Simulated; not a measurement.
Input of a run:

The input input.yaml:

```yaml
crystal:
  lattice:
    - [4.314, 0.0, 0.0]
    - [-2.157, 3.7360335919, 0.0]
    - [0.0, 0.0, 5.512]
  atoms:
    - { symbol: Au, position: [0.0, 0.0, 0.5] }
    - { symbol: Au, position: [0.0, 0.0, 0.0] }
    - { symbol: Sn, position: [0.6666666667, 0.3333333333, 0.75] }
    - { symbol: Sn, position: [0.3333333333, 0.6666666667, 0.25] }
hamiltonian:
  xc: pbe
  pseudopotentials: { kind: paw }
kpoints:
  mp_grid: { grid: [7, 7, 5] }
  band_path:
    path:
      - [[0.0, 0.0, 0.0], [0.5, 0.0, 0.0], [0.3333333333, 0.3333333333, 0.0], [0.0, 0.0, 0.0], [0.0, 0.0, 0.5], [0.5, 0.0, 0.5], [0.3333333333, 0.3333333333, 0.5], [0.0, 0.0, 0.5]]
      - [[0.5, 0.0, 0.5], [0.5, 0.0, 0.0]]
      - [[0.3333333333, 0.3333333333, 0.0], [0.3333333333, 0.3333333333, 0.5]]
    npoints: 14
scf:
  occupations: { method: fermi_dirac, width: 0.05 }
  n_extra_bands: 10
output:
  forces: true
  stress: true
  eigenvalues: true
  fatbands: false
```

Potentials or basis: built-in PAW.

Command:

```console
$ dft run input.yaml --threads 2 --pin off --max-ram 5632MiB --backend cpu --events-out ev --progress --plain --runs-dir out
```

Predict the band gap on the k mesh.

none (metal or under the smearing width).

Estimate the pressure.

6.6 GPa.

Levels at the corners of the path, in eV from the Fermi level:
```
point  band 31  band 32  band 33  band 34  band 35  band 36
    Γ    -0.79     0.95     0.95     2.98     3.18     3.44
    M    -2.08    -1.85    -1.79    -1.02     0.90     3.77
    K    -3.79    -1.25    -0.14    -0.14     1.10     1.10
    Γ    -0.79     0.95     0.95     2.98     3.18     3.44
    A     0.22     0.22     2.68     2.68     2.68     2.68
    L    -3.86    -3.86     0.63     0.63     1.78     1.78
    H    -3.21    -3.21    -2.23    -2.23     5.17     5.17
    A     0.22     0.22     2.68     2.68     2.68     2.68
    L    -3.86    -3.86     0.63     0.63     1.78     1.78
    M    -2.08    -1.85    -1.79    -1.02     0.90     3.77
    K    -3.79    -1.25    -0.14    -0.14     1.10     1.10
    H    -3.21    -3.21    -2.23    -2.23     5.17     5.17
```

Caveat: spin-orbit coupling is left out, which moves the levels of the heavy elements.

The PBE band structure behind this (4 atoms in its input) took 5.5 s on 2 threads of Intel Xeon Platinum 8488C (Sapphire Rapids), with a peak memory of 0.56 GiB. The host was shared, and the program was a development build.
